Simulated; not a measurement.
Sr3SnO:

```xyz
5
Lattice="5.1200 0.0000 0.0000 0.0000 5.1200 0.0000 0.0000 0.0000 5.1200" Properties=species:S:1:pos:R:3 pbc="T T T"
Sn    0.0000    0.0000    0.0000
Sr    2.5600    2.5600    0.0000
Sr    2.5600    0.0000    2.5600
Sr    0.0000    2.5600    2.5600
O     2.5600    2.5600    2.5600
```

* Program: an electronic-structure code
* Task: relaxation of cell and atoms
* Functional: rPW86-PBE
* Potentials or basis: built-in PAW
* Cutoff: 420 eV (not typed: the program's choice for these potentials)
* k mesh: 5 × 5 × 5
* Occupations: fermi-dirac, width 0.05 eV
* Spin: no spin polarisation

At the start: volume 26.84 Å³/atom.

How do energy, volume and symmetry change on relaxing?

It ends after 7 steps and the volume is 28.51 Å³/atom (+6.2 %); space group Pm-3m (No. 221, to 0.05 Å).

The path:
| step | energy change (eV) | largest force (eV/Å) | volume (Å³) |
| --- | --- | --- | --- |
| 1 | 0.0000 | 0.0000 | 134.22 |
| 2 | -0.0385 | 0.0000 | 147.44 |
| 3 | -0.0650 | 0.0000 | 142.77 |
| 4 | -0.0655 | 0.0000 | 142.35 |
| 5 | -0.0724 | 0.0000 | 142.35 |
| 6 | -0.0723 | 0.0000 | 142.56 |
| 7 | -0.0724 | 0.0000 | 142.56 |

Final structure:
```cif
data_structure
_symmetry_space_group_name_H-M 'P 1'
_symmetry_Int_Tables_number 1
_cell_length_a 5.2239
_cell_length_b 5.2239
_cell_length_c 5.2239
_cell_angle_alpha 90.000
_cell_angle_beta 90.000
_cell_angle_gamma 90.000
_cell_volume 142.56
loop_
_atom_site_label
_atom_site_type_symbol
_atom_site_fract_x
_atom_site_fract_y
_atom_site_fract_z
_atom_site_occupancy
Sn1 Sn 0.00000 0.00000 0.00000 1
Sr1 Sr 0.50000 0.50000 0.00000 1
Sr2 Sr 0.50000 0.00000 0.50000 1
Sr3 Sr 0.00000 0.50000 0.50000 1
O1 O 0.50000 0.50000 0.50000 1
```

Caveat: the plane-wave basis is chosen anew once the cell has moved, so the energies of steps on either side of that aren't comparable; the PAW data sets come from PBE, with cores solved anew for the run's functional, which leaves a small shift of forces and pressure.

Cost: the rPW86-PBE cell relaxation behind this (5 atoms in its input) took 43 s of wall time on 2 threads of AMD EPYC 7571. The command was `dft run input.yaml --threads 2 --pin off --max-ram 5120MiB --backend cpu --events-out ev --progress --plain --runs-dir out`. The host was shared with other jobs. The program was a development build.
